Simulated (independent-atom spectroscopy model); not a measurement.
k-ratios are calculated against notional pure-element standards by Monte Carlo with 8000 tracks; absorption is included, secondary fluorescence is not, and H to Be give no line.

Task: At 20 keV and take-off angle 40° a compound of density 13.165 g/cm³ gives the k-ratios Hf Lα 0.749, Pd Lα 0.167. It holds only these elements. What is its simplest formula?

Result: The composition follows by iterating the matrix correction: Hf₂Pd, with mass fractions Hf 77.0 %, Pd 23.0 %. The matrix corrections, mass fraction over k-ratio, are Hf 1.03, Pd 1.37; the escaping fractions of the generated X-rays are Hf 0.95, Pd 0.54.

Run: 0.80 s of CPU time on 1 thread of Intel(R) Xeon(R) Processor @ 2.60GHz (shared host), peak memory 0.87 GiB. The time includes the standards where they had not yet been cached.
